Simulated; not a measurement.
# K2S3: one candidate structure, part 2 of 2

Where does K2S3 go from the start given, structure reported for this formula (Cmc2_1, No. 36)?

DFT PBE, scalar-relativistic, plane waves, PAW.

**4. Variant: ecutrho_ratio 12, dispersion d3bjatm, occupations.method cold, occupations.width 0.005**

File input.yaml:

```yaml
crystal:
  lattice:
    - [3.672322043, -5.1177062425, 0.0]
    - [3.672322043, 5.1177062425, 0.0]
    - [0.0, 0.0, 7.5787100707]
  atoms:
    - { symbol: K, position: [0.4163580858, 0.5836419142, 0.8440977006] }
    - { symbol: K, position: [0.5836419142, 0.4163580858, 0.3440977006] }
    - { symbol: K, position: [0.8943887777, 0.1056112223, 0.1121191773] }
    - { symbol: K, position: [0.1056112223, 0.8943887777, 0.6121191773] }
    - { symbol: S, position: [0.3870176824, 0.0742149825, -0.00071633] }
    - { symbol: S, position: [0.6129823176, 0.9257850175, 0.49928367] }
    - { symbol: S, position: [0.9257850175, 0.6129823176, -0.00071633] }
    - { symbol: S, position: [0.0742149825, 0.3870176824, 0.49928367] }
    - { symbol: S, position: [0.1989790037, 0.8010209963, 0.1545157821] }
    - { symbol: S, position: [0.8010209963, 0.1989790037, 0.6545157821] }
basis:
  ecutwfc: 420
  ecutrho_ratio: 12
kpoints:
  mp_grid: { grid: [6, 6, 4] }
hamiltonian:
  xc: pbe
  dispersion: d3bjatm
scf:
  occupations: { method: cold, width: 0.005 }
output:
  forces: true
  eigenvalues: true
  stress: true
```

Launch:

```
$ dft run input.yaml --threads 1 --pin off --max-ram 2560MiB --backend cpu --events-out ev --progress --plain --runs-dir out
```

The log of the run (excerpt; [...] marks lines left out):

```text
Warning: RAYON_NUM_THREADS=1 ignored (pool sized by the plan → 1); use --threads N
[...]
Pseudopotentials: kind: paw
Pseudopotential: K, paw, valence charge 9, recommended cutoff 420 eV (normal), K.paw
Pseudopotential: S, paw, valence charge 6, recommended cutoff 420 eV (normal), S.paw
Functional definition: PBE
[...]
Crystal: 10 atoms, lattice volume = 284.867 Å³
Basis set: ecut = 420 eV, 5597 PW (Γ), exchange–correlation on 150×150×180 points (8 copies of the dense FFT grid, shifted against one another)
Bands: 46, of which v1, the nominal top of the filled ones, is band 36 counted from 1 (35 counted from 0)
Symmetry: 4 space group operations
Space group: Cmc21 (ITA 36), of the structure as read, at distance tolerance 6.6e-5 Å
k-points: 39 of 144 (time reversal used)
[...]
Fermi energy:    4.623657 eV
Step filling:    the computed levels leave a gap of 1.2634 eV = 252.7 smearing widths at the electron count; against every level under it full and every level over it empty, smearing changes F+E_penalty+E_count by +0.00e0 meV and its σ→0 estimate by +0.00e0 meV
[...]
--- Forces (eV/Å), atoms counted from 1 ---
  atom   1  K      0.00000000    -0.00943836    -0.00150361
  atom   2  K     -0.00000000     0.00943836    -0.00150361
  atom   3  K     -0.00000000     0.01690779    -0.00442736
  atom   4  K      0.00000000    -0.01690779    -0.00442736
  atom   5  S      0.01025233    -0.00588617    -0.00577960
  atom   6  S     -0.01025233     0.00588617    -0.00577960
  atom   7  S     -0.01025233    -0.00588617    -0.00577960
  atom   8  S      0.01025233     0.00588617    -0.00577960
[...]
--- Stress (GPa, compression-positive) ---
       -1.200688       0.000000      -0.000000
        0.000000      -1.142588       0.000000
       -0.000000       0.000000      -1.237532
  P = ⅓ Tr σ = -1.1936 GPa (-11.936 kbar)
--- Band table (eV; the first three rows and the last of 39) ---
[...]
```

It took 36 s on 1 thread of Arm Neoverse V2, shared host; peak memory 0.92 GiB.

| run | ending | energy change | pressure (GPa) | gap (eV) | force (eV/Å) | cycles | time |
| --- | --- | --- | --- | --- | --- | --- | --- |
| step 3 | converged | 0 | 0.0 | 1.26 | 0.01 | - | 4.5 min |
| variant | converged | -225.5 meV/atom (σ→0) (dispersion and other settings together) | -1.2 | 1.26 | 0.02 | 7 | 36 s |

Changing the numerical grids, dispersion term and smearing moves the energy by -225.5 meV/atom (σ→0 values), and the pressure goes from 0.0 to -1.2 GPa.

**5. Results**

This closing draws on all 2 parts. Changes of volume or cell count from the first structure of part 1.

Formation energies count from the elements, computed with the same settings in runs not shown here.

```
                          quantity                                                                       value
               cell (conventional)  a = 7.345 Å, b = 10.235 Å, c = 7.579 Å, α = 90.00°, β = 90.00°, γ = 90.00°
                       space group                                                             Cmc2_1 (No. 36)
                            volume                                                               28.49 Å³/atom
                   gap on the mesh                                                                     1.26 eV
formation energy from the elements                                                              -0.805 eV/atom
```

The space group stayed Cmc2_1, and from the first guess the volume went from 27.08 to 28.49 Å³/atom. With -0.80 eV/atom it lies under the elements, which doesn't yet make it stable against other compounds of them.

These are semilocal Kohn-Sham gaps, which aren't the measured quantity. Such gaps usually fall short of the measured ones.
